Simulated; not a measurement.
# Cu3Sn: how settings move the results

The task here is to estimate one member of a computed series from the others.

Program: an electronic-structure code. Level of theory: DFT PBE, scalar-relativistic, plane waves, PAW for the base; runs at other levels say so in their headings and inputs. These are calculated values, not measurements.

1 further run of the same task is left out (set aside as unsound or not needed).

## The structure to begin with

It takes space group Pmmn (No. 59, orthorhombic). The conventional cell has a = 4.320 Å, b = 5.490 Å, c = 4.740 Å, α = 90.00°, β = 90.00°, γ = 90.00°. Cu (site symmetry mm2) is surrounded by 8 Cu at 2.68 to 2.74 Å and 4 Sn at 2.68 to 2.75 Å. Cu (site symmetry m) is surrounded by 8 Cu at 2.68 to 2.75 Å and 4 Sn at 2.68 to 2.74 Å. Sn (site symmetry mm2) has 12 Cu at 2.68 to 2.75 Å in its first shell of neighbours.

As a file:

```cif
data_structure
_symmetry_space_group_name_H-M 'Pmmn:1'
_symmetry_Int_Tables_number 59
_cell_length_a 4.3200
_cell_length_b 5.4900
_cell_length_c 4.7400
_cell_angle_alpha 90.000
_cell_angle_beta 90.000
_cell_angle_gamma 90.000
_cell_volume 112.42
loop_
_atom_site_label
_atom_site_type_symbol
_atom_site_symmetry_multiplicity
_atom_site_Wyckoff_symbol
_atom_site_fract_x
_atom_site_fract_y
_atom_site_fract_z
_atom_site_occupancy
Cu1 Cu 2 b 0.50000 0.00000 0.33300 1
Cu2 Cu 4 e 0.00000 0.25000 0.16700 1
Sn1 Sn 2 a 0.00000 0.00000 0.66700 1
```

Source of the structure: the Crystallography Open Database. It is taken as it stands there.

## The base run, which the others are set against

input.yaml

```yaml
crystal:
  lattice:
    - [4.32, 0.0, 0.0]
    - [0.0, 5.49, 0.0]
    - [0.0, 0.0, 4.74]
  atoms:
    - { symbol: Cu, position: [0.5, 0.0, 0.333] }
    - { symbol: Cu, position: [0.0, 0.5, 0.667] }
    - { symbol: Cu, position: [0.0, 0.25, 0.167] }
    - { symbol: Cu, position: [0.0, 0.75, 0.167] }
    - { symbol: Cu, position: [0.5, 0.75, 0.833] }
    - { symbol: Cu, position: [0.5, 0.25, 0.833] }
    - { symbol: Sn, position: [0.0, 0.0, 0.667] }
    - { symbol: Sn, position: [0.5, 0.5, 0.333] }
basis:
  ecutwfc: 420
kpoints:
  mp_grid: { grid: [8, 8, 8] }
hamiltonian:
  xc: pbe
scf:
  occupations: { method: gaussian, width: 0.1 }
output:
  forces: true
  stress: true
  eigenvalues: true
  populations: true
```

Its results, from an earlier run: -6474.9017 eV/atom at zero smearing, pressure 4.55 GPa, largest force 0.536 eV/Å, no gap on the mesh, in 8 SCF cycles and 88 s.

The first run:

input.yaml

```yaml
crystal:
  lattice:
    - [4.32, 0.0, 0.0]
    - [0.0, 5.49, 0.0]
    - [0.0, 0.0, 4.74]
  atoms:
    - { symbol: Cu, position: [0.5, 0.0, 0.333] }
    - { symbol: Cu, position: [0.0, 0.5, 0.667] }
    - { symbol: Cu, position: [0.0, 0.25, 0.167] }
    - { symbol: Cu, position: [0.0, 0.75, 0.167] }
    - { symbol: Cu, position: [0.5, 0.75, 0.833] }
    - { symbol: Cu, position: [0.5, 0.25, 0.833] }
    - { symbol: Sn, position: [0.0, 0.0, 0.667] }
    - { symbol: Sn, position: [0.5, 0.5, 0.333] }
basis:
  ecutwfc: 420
kpoints:
  mp_grid: { grid: [8, 8, 8] }
hamiltonian:
  xc: lda
scf:
  occupations: { method: gaussian, width: 0.1 }
output:
  forces: true
  stress: true
  eigenvalues: true
  write_density: true
  write_potential: true
  elf: true
  volumetric_format: npy
```

Started as:

```bash
dft run input.yaml --threads 2 --pin off --max-ram 5120MiB --backend cpu --events-out ev --progress --plain --runs-dir out
```

Steps of the session up to this table: Functional set to LDA; Functional: PBEsol; Functional: r2SCAN.

One table of the session follows, with a row left open; its other results are not shown here.

It belongs to the step «What the functional changes». 

| functional | largest force (eV/Å) |
| --- | --- |
| PBE | 0.536 |
| LDA | 0.490 |
| PBEsol | ? |
| r2SCAN | 0.510 |

Q: Estimate the row for PBEsol from the others.

**Answer.** largest force (eV/Å): 0.508. In the column «largest force (eV/Å)» it lies between LDA (0.490) and r2SCAN (0.510).

Caveats from the session: The listed cell is far from this method's equilibrium (4.6 GPa, forces up to 0.54 eV/Å), so its values are not those of the relaxed crystal.

Wall time of the runs with 8 atoms in the input, where recorded: PBEsol single point, 70 s; LDA single point, 89 s; PBE single point, 1.7 min; r2SCAN single point, 2.6 min; PBE single point with spin-orbit coupling, 11 min. They ran on 2 threads of Arm Neoverse N1 or Intel Xeon at 2.5 GHz (Skylake/Cascade Lake). This isn't a like-for-like benchmark. The hosts were shared, so the times are rough. The program was a development build.
